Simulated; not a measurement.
Runs of the program on MnBr2. The structure is trigonal, space group P-3m1 (No. 164). Conventional cell: a = 3.820 Å, b = 3.820 Å, c = 6.190 Å, α = 90.00°, β = 90.00°, γ = 120.00°. Br (site symmetry 3m) is surrounded by 3 Mn at 2.69 Å. Mn (site symmetry -3m) has 6 Br at 2.69 Å as nearest neighbours.

```tsv
spin	fixed moment (μB)	k mesh	pressure (GPa)	moment (μB)	largest force (eV/Å)
off	-	8 × 8 × 5	-8.4	-	1.55
collinear, ferromagnetic start	2.0	7 × 7 × 4	(d)	2.00	1.10
collinear, program default start	0.0	7 × 7 × 4	-8.4	0.00	1.55
collinear, ferromagnetic start	8.0	7 × 7 × 4	(c)	8.00	2.20
collinear, ferromagnetic start	3.0	7 × 7 × 4	(a)	3.00	0.89
collinear, ferromagnetic start	4.0	7 × 7 × 4	-2.1	4.00	0.51
collinear, ferromagnetic start	5.0	7 × 7 × 4	1.2	5.00	(b)
collinear, ferromagnetic start	1.0	7 × 7 × 4	-4.4	1.00	1.00
```

Alike in all rows: task single point; level PBE; potentials or basis built-in PAW; cell as given; cutoff (eV) 420; smearing fermi-dirac 0.05 eV.

Q: Estimate the missing entries.

A: (a) -4.7; (b) 0.22; (c) 15.9; (d) -5.4.

Caveats: the cell's inner coordinates are idealised or old, which leaves forces on the atoms; this functional lacks dispersion, which binds the layers, so the pressure and a relaxed spacing across them are unreliable; the total moment is fixed, so each spin has its own Fermi level (some runs); the thresholds are loose for stress (some runs); an odd number of electrons without spin polarisation forces a metal (some runs); a magnetic or distorted state may lie lower (some runs).

Cost: 8 timed runs behind this (PBE single point; inputs of 3 atoms) needed 1.5 to 4.2 s of wall time each (median 3.5 s), on 2 threads of Arm Neoverse V2. Launch command: `dft run input.yaml --threads 2 --pin off --max-ram 5632MiB --backend cpu --events-out ev --progress --plain --runs-dir out`. The hosts were shared with other jobs. The program was a development build.
